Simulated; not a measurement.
Structure optimisation: tin, alpha-Sn (diamond)

Computed with an electronic-structure code, DFT, RPBE, plane waves (420 eV) with PAW, scalar-relativistic. The PAW files were generated under PBE, with cores re-solved for the functional.

k-point mesh 9×9×9, Fermi-Dirac smearing 0.1 eV, no spin polarisation. Cell and atoms relax.

Starting structure:

```cif
data_structure
_symmetry_space_group_name_H-M 'P 1'
_symmetry_Int_Tables_number 1
_cell_length_a 4.5900
_cell_length_b 4.5900
_cell_length_c 4.5900
_cell_angle_alpha 60.000
_cell_angle_beta 60.000
_cell_angle_gamma 60.000
_cell_volume 68.38
loop_
_atom_site_label
_atom_site_type_symbol
_atom_site_fract_x
_atom_site_fract_y
_atom_site_fract_z
_atom_site_occupancy
Sn1 Sn 0.50000 0.50000 0.50000 1
Sn2 Sn 0.75000 0.75000 0.75000 1
```

What cell does the relaxation end in?

Fd-3m with a = 6.736 Å; 38.20 Å³ per atom against 34.19 at the start (11.7 %).

How much energy does the relaxation gain?

51.7 meV per atom.

Timing: the RPBE relaxation behind this (2 atoms in its input) needed 17 s on 2 threads (processor not recorded). The program was a development build.
